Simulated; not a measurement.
# A run on NbP2 that went wrong

The input below was meant for crystalline NbP2, with PBEsol, plane waves and PAW.

```yaml
crystal:
  lattice:
    - [4.4440017392, -1.6518649596, 0.0]
    - [4.4440017392, 1.6518649596, 0.0]
    - [-3.6822424675, 0.0, 6.6228937678]
  atoms:
    - { symbol: Nb, position: [0.84014981, 0.84014981, 0.79883344] }
    - { symbol: Nb, position: [0.15985019, 0.15985019, 0.20116656] }
    - { symbol: P, position: [0.59729157, 0.59729157, 0.90151873] }
    - { symbol: P, position: [0.40270843, 0.40270843, 0.09848127] }
    - { symbol: P, position: [0.13267672, 0.13267672, 0.52639047] }
    - { symbol: P, position: [0.86732328, 0.86732328, 0.47360953] }
basis:
  ecutwfc: 420
kpoints:
  mp_grid: { grid: [12, 12, 6] }
hamiltonian:
  xc: pbesol
  functional: pbe
scf:
  occupations: { method: gaussian, width: 0.1 }
output:
  forces: true
  stress: true
  eigenvalues: true
```

Command:

```bash
dft run input.yaml --threads 1 --pin off --max-ram 2560MiB --backend cpu --events-out ev --progress --plain --runs-dir out
```

The program printed:

```text
Error: YAML parse error: error: line 19 column 3: unknown field `functional`, expected one of xc, dispersion, noncollinear_xc, pseudopotentials, hubbard, deformation_potential_offset, integrals
  --> <input>:19:3
   |
17 | hamiltonian:
18 |   xc: pbesol
19 |   functional: pbe
   |   ^ unknown field `functional`, expected one of xc, dispersion, noncollinear_xc, pseudopotentials, hubbard, deformation_potential_offset, integrals
20 | scf:
21 |   occupations: { method: gaussian, width: 0.1 }
   |
```

Task: What is wrong, and how is it cured?

Result: The fault is a key that the program doesn't know. The parser takes only the keys that it knows. The cure is the key removed, its setting being given under the right name.

The change to the input:

```diff
 hamiltonian:
-  functional: pbe
```

The mended run converges, with a pressure of -5.49 GPa, a largest force of 0.319 eV/Å, no gap.

The mended run took 36 s on 1 thread of Intel(R) Xeon(R) Processor @ 2.70GHz, on a shared host, peak memory 0.73 GiB.